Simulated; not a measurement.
# Te2Pd (Merenskyite): from the listed structure to its properties, part 2 of 2

Aim: for Te2Pd (Merenskyite), find the equilibrium cell.

DFT PBEsol, scalar-relativistic, plane waves, PAW.

**4. Full relaxation**

The COD entry's cell or inner coordinates are ideal or old and differ from later refinements, so a difference from it is no clean test against experiment.

File input.yaml:

```yaml
crystal:
  lattice:
    - [4.0386724068, 0.0, 0.0]
    - [-2.0193362034, 3.4975929019, 0.0]
    - [0.0, 0.0, 5.0869261219]
  atoms:
    - { symbol: Te, position: [0.3333333333, 0.6666666667, 0.2659233651] }
    - { symbol: Te, position: [0.6666666667, 0.3333333333, 0.7340766349] }
    - { symbol: Pd, position: [0.0, 0.0, 0.0] }
basis:
  ecutwfc: 420
kpoints:
  mp_grid: { grid: [12, 12, 8] }
hamiltonian:
  xc: pbesol
scf:
  occupations: { method: gaussian, width: 0.1 }
output:
  forces: true
  stress: true
  eigenvalues: true
  write_density: true
  write_potential: true
  elf: true
  volumetric_format: npy
relax:
  adjacent_minimum: "off"
  f_tol: 0.005
  max_steps: 80
  cell: { stress_tol: 0.05 }
```

On the command line:

```bash
$ dft run input.yaml --threads 2 --pin off --max-ram 5120MiB --backend cpu --events-out ev --progress --plain --runs-dir out
```

The program printed, cut to the lines that bear on the results:

```text
Warning: RAYON_NUM_THREADS=2 ignored (pool sized by the plan → 2); use --threads N
[...]
Pseudopotentials: kind: paw
Pseudopotential: Te, paw, valence charge 16, recommended cutoff 420 eV (normal), Te.paw
Pseudopotential: Pd, paw, valence charge 18, recommended cutoff 420 eV (normal), Pd.paw
Functional definition: PBEsol
[...]
Crystal: 3 atoms, lattice volume = 71.856 Å³
Basis set: ecut = 420 eV, 1397 PW (Γ), exchange–correlation on 54×54×72 points (8 copies of the dense FFT grid, shifted against one another)
Bands: 30, of which v1, the nominal top of the filled ones, is band 25 counted from 1 (24 counted from 0)
Symmetry: 12 space group operations
Space group: P-3m1 (ITA 164), of the structure as read, at distance tolerance 4.2e-5 Å
k-points: 131 of 1152
[...]
SCF iter   1: F=—  HF=-20710.787323 eV  |F-HF|=—  |Δ(HF+E_count)|=         —  Δρ=7.47e-3  dr2=5.16e-2  ethr=1.77e-3  ⟨swp⟩=6.1  Hψ=16895  notcnv=0
[...]
  atom   3  Pd    -0.00000000    -0.00000000     0.00000000
[...]
--- Stress (GPa, compression-positive) ---
        0.016940      -0.000000      -0.000000
       -0.000000       0.016940       0.000000
       -0.000000       0.000000      -0.021519
  P = ⅓ Tr σ = 0.0041 GPa (0.041 kbar)
--- Band table (eV; the first three rows and the last of 131) ---
[...]
--- Relaxed structure (4 steps of the walk, 3 accepted, 1 SCFs on fresh bases) ---
  F+E_penalty+E_count = -20710.77946434 eV   max|allowed force component| = 2.141e-3 eV/Å   (the final SCF, on the basis selected at the relaxed cell)
  cell:  # Å, volume = 71.6196 Å³
    - [4.039834539632401, 0.0, 1.1849236115207121e-33]
    - [-2.0199172698162005, 3.498599338407471, -2.3207547727008865e-33]
    - [1.4924753148362914e-33, -2.5136426355137543e-33, 5.067271710085886]
  atoms:
    - { symbol: Te, position: [0.33333333333333326, 0.6666666666666665, 0.26736424013185445] }
    - { symbol: Te, position: [0.6666666666666665, 0.33333333333333326, 0.7326357598681453] }
    - { symbol: Pd, position: [2.135160653919088e-36, 1.2176793477674822e-35, 0.0] }
```

Run time: 32 s. Hardware: 2 threads of Arm Neoverse V2, shared host; peak memory 0.51 GiB.

Relaxation path:

| step | energy from step 1 (eV/cell) | largest force component (eV/Å) | pressure (GPa) | volume (Å³) |
| --- | --- | --- | --- | --- |
| 1 | 0.0000 | 0.0384 | -0.04 | 71.86 |
| 2 | 0.0024 | 0.1247 | 0.21 | 70.99 |
| 3 | -0.0005 | 0.0018 | -0.01 | 71.65 |
| 4 | -0.0005 | 0.0021 | 0.00 | 71.62 |
| 5 | -0.0004 | 0.0021 | 0.00 | 71.62 |

Step 1 is the start. Step 5 repeats the geometry before it on a plane-wave basis chosen anew for that cell, so its energy need not be comparable with the rows above. Step 2 was tried and not accepted.

|  | before | after | change |
| --- | --- | --- | --- |
| a (Å) | 4.039 | 4.040 | 0.0 % |
| b (Å) | 4.039 | 4.040 | 0.0 % |
| c (Å) | 5.087 | 5.067 | -0.4 % |
| volume (Å³/atom) | 23.95 | 23.87 | -0.3 % |
| shortest distance (Å) | 2.696 | 2.697 | +0.1 % |
| space group (0.01 Å) | P-3m1 | P-3m1 | same |

The run keeps the 12 symmetry operations of the start, so it could not have lowered the symmetry.

Density in a lattice plane of the grid's cell (edges 4.04 and 5.07 Å, at 0.000 of the third edge), which holds Pd.

Values in e/Å³, 12 rows by 10 columns:
```
10.14  6.06  1.11  0.30  0.20  0.18  0.20  0.30  1.11  6.06
 1.77  1.00  0.39  0.26  0.26  0.27  0.26  0.26  0.39  1.00
 0.25  0.21  0.19  0.22  0.29  0.33  0.29  0.23  0.19  0.21
 0.08  0.08  0.11  0.17  0.26  0.30  0.26  0.17  0.11  0.08
 0.04  0.04  0.07  0.12  0.18  0.22  0.18  0.12  0.07  0.04
 0.03  0.03  0.05  0.10  0.15  0.18  0.15  0.10  0.05  0.03
 0.04  0.04  0.07  0.12  0.18  0.22  0.18  0.12  0.07  0.04
 0.08  0.08  0.11  0.17  0.26  0.30  0.26  0.17  0.11  0.08
 0.25  0.21  0.19  0.23  0.29  0.33  0.29  0.22  0.19  0.21
 1.77  1.00  0.39  0.26  0.26  0.27  0.26  0.26  0.39  1.00
10.14  6.06  1.11  0.30  0.20  0.18  0.20  0.30  1.11  6.06
13.89 10.41  2.06  0.34  0.17  0.15  0.17  0.34  2.06 10.41
```
Columns run along the first of these edges and rows up along the second, over one cell in 10 and 12 even steps from the bottom left corner. Atoms in the plane (fractional): Pd at (0.00, 1.00).

ELF in the same plane.

Ten even steps from '0' (0.02) to '9' (0.54):
```
67997434444444347997
99975445666665445799
98754467888887644578
55434579999999754345
33334689999999864333
22334689999999864332
11223579999999753221
00112357889887532110
00001234667664321000
00000123455543210000
00001234667664321000
00112357889887532110
11223579999999753221
22334689999999864332
33334689999999864333
55434579999999754345
98754467888887644578
99975445666665445799
67997434444444347997
35898533333333358985
```
Columns run along the first of these edges and rows up along the second, over one cell in 20 and 20 even steps from the bottom left corner. Atoms in the plane (fractional): Pd at (0.00, 1.00).

Both are smooth fields of the valence electrons: close to the nuclei they are not physical.

Maxima of ELF outside the ion cores: 0.62 beside Te, off the lines to its neighbours, 1.2 Å from Te; 0.59 on the Te–Pd line, 1.2 Å from Te.

**5. Summary of results**

What follows sums up all 2 parts. Changes of volume or cell count from the first structure of part 1.

| quantity | value |
| --- | --- |
| relaxed cell | a = 4.040 Å, b = 4.040 Å, c = 5.067 Å, α = 90.00°, β = 90.00°, γ = 120.00° |
| space group (0.01 Å) | P-3m1 (No. 164) |
| volume | 23.87 Å³/atom |
| formation energy (elements from runs with the same settings, not shown) | -0.37 eV/atom |

In words: The relaxed volume is 1.0 % smaller than at the start. The start is a reported cell, which holds thermal expansion that this zero-temperature run lacks. A measured lattice constant a of Te2Pd is 4.0368 Å (300 K; powder; “Electronic transport properties of intermediately coupled superconductors: PdTe2 and Cu0.04PdTe2”, 2017, arxiv:1704.07194); the calculated 4.040 Å misses it by +0.1 %. 2 values of this kind are on record in papers (4.0368 to 4.037 Å); this one was drawn at random among those near their median. A measured lattice constant c of Te2Pd is 5.1319 Å (300 K; powder; “Electronic transport properties of intermediately coupled superconductors: PdTe2 and Cu0.04PdTe2”, 2017, arxiv:1704.07194); the calculated 5.067 Å misses it by -1.3 %. That is the cell relaxed with PBEsol, without thermal expansion or zero-point motion. The runs treat Te without spin-orbit coupling.
